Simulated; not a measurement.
# ZnPt: one cell under several functionals, part 2 of 2

Aim: hold the geometry of ZnPt and change the functional (LDA, PBEsol, r²SCAN), with LAPW and PAW, to see how pressure and electronic structure move. Some runs scale the volume too.

Several functionals; a database cell (COD).

## Step 9: r²SCAN, PAW

The input, input.yaml:

```yaml
crystal:
  lattice:
    - [2.864, 0.0, 0.0]
    - [0.0, 2.864, 0.0]
    - [0.0, 0.0, 3.51]
  atoms:
    - { symbol: Zn, position: [0.5, 0.5, 0.5] }
    - { symbol: Pt, position: [0.0, 0.0, 0.0] }
kpoints:
  mp_grid: { grid: [11, 11, 9] }
  band_path:
    path:
      - [0.0, 0.0, 0.0]
      - [0.0, 0.5, 0.0]
      - [0.5, 0.5, 0.0]
      - [0.0, 0.0, 0.0]
      - [0.0, 0.0, 0.5]
      - [0.0, 0.5, 0.5]
      - [0.5, 0.5, 0.5]
      - [0.0, 0.0, 0.5]
      - [0.0, 0.5, 0.0]
    npoints: 5
scf:
  occupations: { method: fermi_dirac, width: 0.05 }
hamiltonian:
  xc: r2scan
  pseudopotentials: { kind: paw }
output:
  forces: true
  stress: true
  eigenvalues: true
  efg: { contact_densities: true }
```

Command:

```sh
$ dft run input.yaml --threads 1 --pin off --max-ram 2048MiB --backend cpu --events-out ev --progress --plain --runs-dir out
```

Standard output, cut to the lines that bear on the results:

```text
Pt: output.efg is read without spin–orbit coupling, which moves field gradients at and beside such atoms by some per cent and up to a factor of two; PAW files take it under magnetization.noncollinear and magnetization.spin_orbit
[...]
Pseudopotentials: kind: paw
Pseudopotential: Zn, paw, valence charge 12, recommended cutoff 500 eV (meta_gga)
Pseudopotential: Pt, paw, valence charge 18, recommended cutoff 500 eV (meta_gga)
Functional definition: r2SCAN
[...]
Crystal: 2 atoms, lattice volume = 28.791 Å³
Basis set: ecut = 500 eV, 733 PW (Γ), exchange–correlation on 96×96×108 points (64 copies of the dense FFT grid, shifted against one another)
Bands: 19, of which v1, the nominal top of the filled ones, is band 15 counted from 1 (14 counted from 0)
Symmetry: 16 space group operations
Space group: P4/mmm (ITA 123), of the structure as read, at distance tolerance 3.1e-5 Å
[...]
  atom   1  Zn     0.00000000    -0.00000000    -0.00000000
  atom   2  Pt    -0.00000000     0.00000000     0.00000000
[...]
--- Stress (GPa, compression-positive) ---
       -3.033698      -0.000000      -0.000000
       -0.000000      -3.033698      -0.000000
       -0.000000      -0.000000      -3.676782
  P = ⅓ Tr σ = -3.2481 GPa (-32.481 kbar)
--- PAW observables at the nuclei: V_zz in 10²¹ V/m², potentials from the cell's mean, atoms counted from 1 ---
  atom   1  Zn V_zz =    -2.170180   η = 0.0000   by run symmetry: allowed
            electrostatic potential = -3956.151872 V   contact ρ = 166452.363663 e/Å³
  atom   2  Pt V_zz =   +18.759544   η = 0.0000   by run symmetry: allowed
            electrostatic potential = -16123.059054 V   contact ρ = 12079150.020643 e/Å³
--- Band table (eV; the first three rows and the last of 105) ---
  k-point 0: bands = ["-82.5801", "-36.2135", "-36.1331", "-36.1331", "7.0420", "9.7449", "9.7804", "10.5486", "10.5486", "10.7710", "12.9760", "13.5619", "16.1078", "16.1078", "16.6683", "20.3695", "26.6232", "26.6232", "27.1532"]
[...]
```

It took 15 s on 1 thread of Arm Neoverse V1, shared host; peak memory 0.46 GiB.

Read from it: pressure -3.25 GPa; no gap; Vzz Zn1 -2.17 (η = 0.00), Pt2 18.76 (η = 0.00) (10²¹ V/m²).

## Step 10: r²SCAN, LAPW, volume × 1.04

The input, input.yaml:

```yaml
crystal:
  lattice:
    - [2.9016885325, 0.0, 0.0]
    - [0.0, 2.9016885325, 0.0]
    - [0.0, 0.0, 3.5561895074]
  atoms:
    - { symbol: Zn, position: [0.5, 0.5, 0.5] }
    - { symbol: Pt, position: [0.0, 0.0, 0.0] }
kpoints:
  mp_grid: { grid: [11, 11, 9] }
scf:
  occupations: { method: fermi_dirac, width: 0.05 }
hamiltonian:
  xc: r2scan
  pseudopotentials: { kind: all_electron, lapw: { basis_error: 0.00025 } }
output:
  forces: true
  stress: true
  eigenvalues: true
```

Command:

```sh
$ dft run input.yaml --threads 1 --pin off --max-ram 2048MiB --backend cpu --events-out ev --progress --plain --runs-dir out
```

Standard output, cut to the lines that bear on the results:

```text
LAPW: plane waves up to 9.028 Å⁻¹, error target 2.5e-4 eV per atom; small_component_spin mean_spin; Zn in spheres of 1.327 Å, 20 of its electrons in bands, Dirac shells []; Pt in spheres of 1.388 Å, 42 of its electrons in bands, Dirac shells []
[...]
Pseudopotentials: kind: all_electron
Pseudopotential: Zn, LAPW, valence charge 20, Koelling and Harmon's equation, gaussian nucleus
Pseudopotential: Pt, LAPW, valence charge 42, Koelling and Harmon's equation, gaussian nucleus
Functional definition: r2SCAN
[...]
Crystal: 2 atoms, lattice volume = 29.942 Å³
Basis set: ecut = 310.5247737014894 eV, 363 PW (Γ), exchange–correlation at level 3
Bands: 38, of which v1, the nominal top of the filled ones, is band 31 counted from 1 (30 counted from 0)
Symmetry: 16 space group operations
Space group: P4/mmm (ITA 123), of the structure as read, at distance tolerance 3.1e-5 Å
k-points: 105 of 1089
[...]
the basis was enlarged: its passes take 5.6 MiB over the memory plan, 1 of 1 planned eigensolver slots
[...]
SCF iter  13: F=-549897.613852 eV  HF=-549897.613852 eV  |F-HF|=1.28e-9  |Δ(HF+E_count)|=  3.49e-10  Δρ=4.62e-6  dr2=9.50e-9  dr2_τ=9.10e-9  ethr=3.58e-11  ⟨swp⟩=2.1  Hψ=11463  notcnv=0
[...]
SCF converged after 13 iterations
Free energy (F): -549897.613852 eV
[...]
E sigma→0 (E₀):  -549897.611156 eV
Entropy (-TS):   -0.005393 eV (-2.697 meV/atom)
Fermi energy:    20.989286 eV
[...]
--- Forces (eV/Å), atoms counted from 1 ---
  atom   1  Zn    -0.00000000     0.00000000     0.00000000
  atom   2  Pt     0.00000000     0.00000000     0.00000000
[...]
--- Stress (GPa, compression-positive) ---
       -9.482277      -0.000000      -0.000000
       -0.000000      -9.482277      -0.000000
       -0.000000      -0.000000      -9.759954
  P = ⅓ Tr σ = -9.5748 GPa (-95.748 kbar)
--- Band table (eV; the first three rows and the last of 105) ---
[...]
```

Run time: 75 s. Hardware: 1 thread of Arm Neoverse V1, shared host; peak memory 0.73 GiB.

Read from it: pressure -9.57 GPa; no gap.

## Step 11: r²SCAN, PAW, volume × 1.04

input.yaml: that of step 10 with these lines changed.

```diff
@@ -14,3 +14,3 @@
   xc: r2scan
-  pseudopotentials: { kind: all_electron, lapw: { basis_error: 0.00025 } }
+  pseudopotentials: { kind: paw }
 output:
@@ -19 +19,2 @@
   eigenvalues: true
+  efg: { contact_densities: true }
```

Command:

```sh
$ dft run input.yaml --threads 1 --pin off --max-ram 2048MiB --backend cpu --events-out ev --progress --plain --runs-dir out
```

Standard output, cut to the lines that bear on the results:

```text
Pt: output.efg is read without spin–orbit coupling, which moves field gradients at and beside such atoms by some per cent and up to a factor of two; PAW files take it under magnetization.noncollinear and magnetization.spin_orbit
[...]
Pseudopotentials: kind: paw
Pseudopotential: Zn, paw, valence charge 12, recommended cutoff 500 eV (meta_gga)
Pseudopotential: Pt, paw, valence charge 18, recommended cutoff 500 eV (meta_gga)
Functional definition: r2SCAN
[...]
Crystal: 2 atoms, lattice volume = 29.942 Å³
Basis set: ecut = 500 eV, 781 PW (Γ), exchange–correlation on 96×96×108 points (64 copies of the dense FFT grid, shifted against one another)
Bands: 19, of which v1, the nominal top of the filled ones, is band 15 counted from 1 (14 counted from 0)
Symmetry: 16 space group operations
Space group: P4/mmm (ITA 123), of the structure as read, at distance tolerance 3.1e-5 Å
[...]
  atom   1  Zn     0.00000000    -0.00000000    -0.00000000
  atom   2  Pt    -0.00000000     0.00000000     0.00000000
[...]
--- Stress (GPa, compression-positive) ---
       -9.488623      -0.000000      -0.000000
       -0.000000      -9.488623      -0.000000
       -0.000000      -0.000000      -9.803574
  P = ⅓ Tr σ = -9.5936 GPa (-95.936 kbar)
--- PAW observables at the nuclei: V_zz in 10²¹ V/m², potentials from the cell's mean, atoms counted from 1 ---
  atom   1  Zn V_zz =    -2.134164   η = 0.0000   by run symmetry: allowed
            electrostatic potential = -3955.123918 V   contact ρ = 166451.463683 e/Å³
  atom   2  Pt V_zz =   +17.630121   η = 0.0000   by run symmetry: allowed
            electrostatic potential = -16122.055702 V   contact ρ = 12079134.550606 e/Å³
--- Band table (eV; the first three rows and the last of 105) ---
  k-point 0: bands = ["-83.3647", "-36.9930", "-36.9229", "-36.9229", "6.5141", "9.0420", "9.0533", "9.7434", "9.7434", "9.9376", "12.2919", "12.8186", "15.2524", "15.2524", "15.7910", "19.4786", "25.5713", "25.5713", "25.8173"]
[...]
```

Wall time 13 s (1 thread of Arm Neoverse V1, shared host); peak memory 0.46 GiB.

Result: pressure -9.59 GPa; no gap; Vzz Zn1 -2.13 (η = 0.00), Pt2 17.63 (η = 0.00) (10²¹ V/m²).

## Step 12: Functionals side by side

| run | pressure (GPa) | Vzz Zn1 (10²¹ V/m²) | Vzz Pt2 (10²¹ V/m²) | SCF cycles, all passes |
| --- | --- | --- | --- | --- |
| LDA, LAPW | -10.98 | – | – | 8 |
| LDA, PAW | -11.00 | -2.24 | 16.16 | 6 |
| LDA, LAPW, volume × 0.96 | -3.57 | – | – | 8 |
| LDA, PAW, volume × 0.96 | -3.59 | -2.29 | 17.35 | 6 |
| PBEsol, LAPW | -5.85 | – | – | 8 |
| PBEsol, PAW | -5.87 | -2.18 | 16.45 | 6 |
| r²SCAN, LAPW | -3.24 | – | – | 13 |
| r²SCAN, PAW | -3.25 | -2.17 | 18.76 | 8 |
| r²SCAN, LAPW, volume × 1.04 | -9.57 | – | – | 13 |
| r²SCAN, PAW, volume × 1.04 | -9.59 | -2.13 | 17.63 | 8 |

## Step 13: What came out

The summary covers parts 1 to 2.

```
                             quantity       value
                 pressure, LDA (LAPW)  -10.98 GPa
              pressure, PBEsol (LAPW)   -5.85 GPa
              pressure, r²SCAN (LAPW)   -3.24 GPa
   pressure, LDA, LAPW, volume × 0.96   -3.57 GPa
pressure, r²SCAN, LAPW, volume × 1.04   -9.57 GPa
```

**Reading.** At the same cell the pressure rises in the order LDA (-11.0 GPa) < PBEsol (-5.8 GPa) < r²SCAN (-3.2 GPa) (LAPW): the lower it is, the smaller the cell that the functional wants. A straight line through the two LDA volumes puts zero pressure near 13.54 Å³/atom. A straight line through the two r²SCAN volumes puts zero pressure near 14.10 Å³/atom. Over the pairs set side by side here (LDA, LDA, PBEsol, r²SCAN, r²SCAN), PAW stays within 0.02 GPa of LAPW. Spin-orbit coupling is left out, though the cell holds Pt; in elements this heavy it can shift bands and gaps by tenths of an eV.
